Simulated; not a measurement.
# Ir: the effect of functional

Crystal: Ir.

```xyz
2
Lattice="2.7329 0.0000 0.0000 -1.3665 2.3668 0.0000 0.0000 0.0000 4.4323" Properties=species:S:1:pos:R:3 pbc="T T T"
Ir    0.0000    1.5778    1.1081
Ir    1.3665    0.7889    3.3243
```

This isn't the form of Ir at room conditions, which is fcc.

The cell isn't the ideal one: volume scaled by 0.98.

Alike in all runs:

```yaml
Program: an electronic-structure code
Task: single point
Potentials_or_basis: all-electron LAPW, scalar-relativistic
Cutoff: 281 eV (chosen from the basis error)
Basis_error_allowed: 0.001 eV/atom
k_mesh: 11 × 11 × 6
Occupations: fermi-dirac, width 0.05 eV
Spin: no spin polarisation
```

Question: One run gave: pressure -11.2 GPa. Which functional did it use?
A. LDA
B. r2SCAN
C. PBEsol

Answer: A.

```tsv
functional	pressure (GPa)
LDA	-11.2
PBEsol	-5.6
r2SCAN	-1.5
```

Wall times with 2 atoms in the input: LDA single point, 33 s; r2SCAN single point, 40 s; PBEsol single point, 41 s. They ran on one thread of Intel Xeon at 2.7 GHz. Each time covers all that its run computed. The hosts were shared with other jobs. The program was a development build.
